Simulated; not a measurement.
**A log of run times: single point runs on H100 cards**

The runs below are of the program on a node with eight NVIDIA H100 80GB cards and 96 AMD EPYC 7R13 cores, one at a time and with no other job on the machine; times are wall-clock times from launch to exit. Times and memory are rounded to two significant figures, and ratios are formed from the unrounded values. A row is a single run, so small differences between rows aren't established. System services beside the runs took up to 2 cores (rounded up). Precision is the program's default, which can work at lower precision in parts of a run. Card memory is the largest of readings taken every 0.4 s, so short peaks can be missed, and it isn't given for runs under about 3 s. It shows what a run took, which needn't be the least that it can run in: the program holds more work at once where threads and free memory allow.

```
                                       system                         level  atoms  k mesh  symmetry operations used (translations within a supercell counted)  k points  plane waves at Γ  dense FFT grid  bands at the start        spin          occupations                               typed settings                                    flags  threads  cards used  cutoff (eV)  SCF iterations  wall time  SCF clock  outside it  CPU time  host memory (GiB)  fullest card (GiB)                                       the cards share                                        remarks
 a 2×2×2 supercell of GaAs (F-43m), displaced                           PBE     16   3×3×3                                                                   1        14              7391        60×60×60                 128        none   fermi dirac 0.1 eV                                       forces               --backend cuda --devices 1       48           1          420               9      2.3 s     0.59 s       1.8 s     9.2 s                1.3                                                                                                                         
   a 6×6×5 supercell of Si (Fd-3m), displaced                           PBE    360   1×1×1                                                                   1         1            141841     160×160×135                1080        none                fixed                                       forces               --backend cuda --devices 1       48           1          420               9      3.7 s      2.0 s       1.7 s      14 s                2.4                  19                                                                                       bands 1080→952
 a 4×3×3 supercell of GaAs (F-43m), displaced                        r2SCAN     72   2×2×2                                                                   1         8             43485       120×90×90                 576        none   fermi dirac 0.1 eV                                       forces               --backend cuda --devices 1       48           1          500              10      7.4 s      5.2 s       2.2 s      38 s                2.1                  48                                                                                                     
   a 5×5×4 supercell of Si (Fd-3m), displaced                         HSE06    200   1×1×1                                                                   1         1             78817     135×135×108                 600        none                fixed                                       forces               --backend cuda --devices 8      8×8           8          420              28       21 s       12 s       9.0 s      82 s                5.3                  20  exact-exchange builds alone (1.2 s of the SCF clock)  band table 1.4 s; exchange on 72×72×54 points
          a 4×3×3 supercell of CsAgCl2 (Cmcm)                        r2SCAN    288   1×1×1                                                                 144         1            219815     160×243×144                1815        none                fixed  forces; stress; eigenvalues; accuracy: high  --threads 16 --backend cuda --devices 1       16           1          500              12       26 s       23 s       2.7 s      45 s                5.1                  50                                                                                      bands 1815→1753
a 2×2×2 supercell of PrAlH6 (R-3m), displaced  PBE with spin-orbit coupling     64   2×2×2                                                                   1         8             11725        60×60×60                 304  spin-orbit  fermi dirac 0.05 eV                                  eigenvalues  --threads 16 --backend cuda --devices 1       16           1          420             298       62 s                          5.9 min                1.4                  26
```

The SCF clock is the program's own. It runs from the start of the first SCF loop to the final result and holds forces, stress, later SCFs and response steps. Outside it lie start-up, exit and the set-up ahead of the first loop, which depends on the cell and the method.

SCF iterations are those that the program logged, summed over all steps and exchange cycles of a run; an SCF made in search of a lower state can go uncounted. A hybrid's count includes the PBE SCF that it starts from. Runs at Γ alone can use real arithmetic, which is cheaper than at other k points.

«bands a→b»: once the levels showed a gap the program dropped high empty bands and went on with b of the a at the start. «exchange on a×b×c points»: exact exchange forms its pair densities on this grid and not on the dense one, without the augmentation charges, which are treated apart. «band table a s»: behind the SCF the program solved its bands further for a band table, asked for or not, which took a s of the SCF clock (told where that is 5 % of it or more). Threads written as a×b are a pools of b host workers, as the log lists them; the log's own count of threads can differ. Where the cards share the exact-exchange builds alone, the log names no other work as shared.

The rows are different systems and settings, so they are no series in one variable.

Displaced: atoms moved at random by about 0.04 Å along each cell vector.

All these runs read the PAW files of the folder soft_1, one of the program's own sets, generated with PBE, and start from superposed atoms.

Did not converge within the iteration limit: a 2×2×2 supercell of PrAlH6 (R-3m), atoms displaced at random by about 0.04 Å along each cell vector.

How long does this run take? system: a 7×6×6 supercell of GaAs (F-43m), displaced; level: PBE; atoms: 504; k mesh: 1×1×1; symmetry operations used (translations within a supercell counted): 1; k points: 1; plane waves at Γ: 234185; dense FFT grid: 192×180×180; bands at the start: 4032; spin: none; occupations: fermi dirac 0.1 eV; typed settings: forces; flags: --backend cuda --devices 0,1,2,3,4,5,6,7; threads: 48; cards used: 8; cutoff (eV): 420.

17 s, in 10 SCF iterations, with 69 s of CPU time and 5.1 GiB of host memory, and 51 GiB on the fullest card. Of the wall time 9.7 s is on the SCF clock and 7.4 s outside. The cards share the one k point, in part, with 48 host threads. Remarks: real-space projectors. «real-space projectors»: the card applied the projectors on the grid points about the atoms, another method than in rows without this remark.
